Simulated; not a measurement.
**Stress against strain in Si**

```yaml
crystal:
  lattice:
    - [-2.25100, 2.36850, 1.27500]
    - [2.25100, -2.36850, 1.27500]
    - [2.25100, 2.36850, -1.27500]
  atoms:
    - { symbol: Si, position: [0.80700, 0.55700, 0.25000] }
    - { symbol: Si, position: [0.19300, 0.44300, 0.75000] }
```

Atoms are numbered in the order listed.

The cell comes from COD entry 9011656, which wasn't checked; take it as a given geometry.

Method: DFT, PBE, all-electron LAPW, scalar-relativistic.

Settings: a Γ-centred 16×16×16 k mesh, Fermi–Dirac smearing of 0.05 eV, basis error target 0.5 meV/atom, no spin polarisation.

The strain is applied along the Cartesian axes of the cell as listed (γ is the engineering shear, twice εxy = εyz = εzx). Fractional coordinates are held (clamped ions).

σ is the change of stress from the unstrained cell, whose pressure is 15.74 GPa (positive in compression); in σ tension is positive, so slopes are stress–strain coefficients at that pressure. In a metal the k mesh adds noise.

Only quantities that a quadratic follows smoothly over the whole series are listed; rougher ones are left out.

| γ | σxy (GPa) | σyz (GPa) |
| --- | --- | --- |
| -0.0300 | -2.59 | -2.51 |
| -0.0200 | -1.63 | -1.58 |
| -0.0100 | -0.77 | -0.73 |
| 0.0000 | 0.00 | 0.00 |
| 0.0100 | 0.79 | 0.75 |
| 0.0300 | 2.07 | 2.13 |

Problem. Fit the series and read off the stiffness at zero strain.

Solution. Least-squares fits y = p0 + p1 x + p2 x² to the rows give σxy (GPa): p1 = 77.5, p2 = -320; σyz (GPa): p1 = 76.8, p2 = -230.

Problem. One run, at γ = 0.0200, is withheld. Predict its row.

Solution. The fits give 1.45, 1.47; the run gave 1.42, 1.38.

Run times: 7 timed runs behind this (inputs of 2 atoms) took 54 s to 3.4 min of wall time each (median 1.8 min), on one thread of Arm Neoverse V1 or Intel Xeon 6975P-C (Granite Rapids), where recorded. Launch command of the longest: `dft run input.yaml --threads 1 --pin off --max-ram 3072MiB --backend cpu --events-out ev --progress --plain --runs-dir out`. Some hosts were shared, so the times are rough. The program was a development build.
